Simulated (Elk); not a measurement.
BaZrO3:

```
CELL_PARAMETERS angstrom
4.19134 0.00000 0.00000
0.00000 4.19134 0.00000
0.00000 0.00000 4.19134
ATOMIC_POSITIONS crystal
Ba 0.00000 0.00000 0.00000
Zr 0.50000 0.50000 0.50000
O 0.50000 0.50000 0.00000
O 0.50000 0.00000 0.50000
O 0.00000 0.50000 0.50000
```

Base run:

- Program: Elk 11.2.3 (patched build)
- Functional: TB-mBJ
- Potentials or basis: APW+lo
- rgkmax: 8
- k mesh: 6 × 6 × 6
- Occupations: fermi-dirac, width 0.05 eV
- Spin: no spin polarisation

Its results: band gap on the k mesh 4.12 eV, indirect (least direct gap 4.47 eV).

**Question.** The run is repeated on the same cell with these changes: functional from TB-mBJ to LDA. What comes out?

**Answer.** Band gap on the k mesh 3.12 eV, indirect (least direct gap 3.32 eV).

Caveats: spin-orbit coupling is left out, which moves the levels of the heavy elements; this is a model potential without an energy functional, so only levels have meaning (some runs).

Not every run made on this cell is shown here.

Wall-clock times with 5 atoms in the input: LDA band structure, 65 s; TB-mBJ band structure, 5.7 min. They ran on 8 threads of Intel Xeon at 2.5 GHz (Skylake/Cascade Lake). Launch command: `OMP_NUM_THREADS=8 elk`. This isn't a like-for-like benchmark. The hosts were shared with other jobs.
